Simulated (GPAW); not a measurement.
A calculation with GPAW 26.7.0 of LiO (native input, Cartesian positions):

run.py

```python
from ase.io import read
from gpaw import PW
from gpaw.dft import DFT

atoms = read('LiO.xyz')

dft = DFT(atoms,
          mode=PW(800),
          xc='PBE',
          kpts={'size': (10, 10, 10), 'gamma': True},
          occupations={'name': 'fermi-dirac', 'width': 0.05},
          nbands=11,
          convergence={'density': 1e-05, 'energy': 1e-05},
          maxiter=150,
          txt='gpaw.txt')
print(f'Energy: {dft.calculate_energy():.6f} eV')
print('Forces (eV/A):')
print(dft.calculate_forces().round(4))
print('Stress (eV/A^3):', dft.calculate_stress().round(6))
dft.write_gpw_file('gs.gpw')
```

File LiO.xyz:

```xyz
2
Lattice="2.5381210000 0.0000000000 0.0000000000 0.0000000000 2.5381210000 0.0000000000 0.0000000000 0.0000000000 2.5381210000" Properties=species:S:1:pos:R:3 pbc="T T T"
O      0.0000000000      0.0000000000      0.0000000000
Li     1.2690605000      1.2690605000      1.2690605000
```

Potentials or basis: GPAW PAW data sets (gpaw-data 1.2.1), pw.

Command:

```sh
$ OMP_NUM_THREADS=1 python run.py
```

The cell comes from a database or a generator and needn't be the stable form of this composition.

Q: Write the same calculation in another form: ASE script, structure typed inline.

A: As run:

File run.py:

```python
from ase import Atoms
from ase.dft.bandgap import bandgap
from ase.io import write
from ase.units import Bohr, GPa
from gpaw import GPAW, PW
from gpaw.elf import elf_from_dft_calculation

atoms = Atoms(['O', 'Li'],
              cell=[[2.538121, 0.0, 0.0],
                    [0.0, 2.538121, 0.0],
                    [0.0, 0.0, 2.538121]],
              scaled_positions=[[0.0, 0.0, 0.0],
                                [0.5, 0.5, 0.5]],
              pbc=True)

calc = GPAW(mode=PW(800),
            xc='PBE',
            kpts={'size': (10, 10, 10), 'gamma': True},
            occupations={'name': 'fermi-dirac', 'width': 0.05},
            nbands=11,
            convergence={'density': 1e-05, 'energy': 1e-05},
            maxiter=150,
            txt='gpaw.txt')
atoms.calc = calc
energy = atoms.get_potential_energy()
forces = atoms.get_forces()
stress = atoms.get_stress()
calc.write('gs.gpw')
write('result.traj', atoms)
print(f'Energy: {energy:.6f} eV')
print('Forces (eV/A):')
print(forces.round(4))
print('Stress (GPa):', (stress / GPa).round(3))
print('Fermi level:', round(calc.get_fermi_level(), 4), 'eV')
print(f'Gap: {bandgap(calc)[0]:.4f} eV, direct: {bandgap(calc, direct=True)[0]:.4f} eV')

# fields on the real-space grid
write('density.cube', atoms, data=calc.get_pseudo_density() * Bohr**3)
write('potential.cube', atoms, data=calc.get_electrostatic_potential())
write('elf.cube', atoms, data=elf_from_dft_calculation(calc).data)
```

Potentials or basis: GPAW PAW data sets (gpaw-data 1.2.1), pw.

Launch:

```bash
$ OMP_NUM_THREADS=1 python run.py
```

Both were run:

|  | native input, Cartesian positions | ASE script, structure typed inline |
| --- | --- | --- |
| Pressure | -3.2 GPa | -3.2 GPa |
| Band gap on the k mesh | none (metal or under the smearing width) | none (metal or under the smearing width) |

Keys that steer only the numerical path or the files written may differ.

Caveat: an odd number of electrons without spin polarisation forces a metal; a magnetic or distorted state may lie lower.

Two timed runs behind this (PBE single point; inputs of 2 atoms) needed 11 s of wall time each, on one thread of Arm Neoverse V1. The hosts were shared with other jobs.
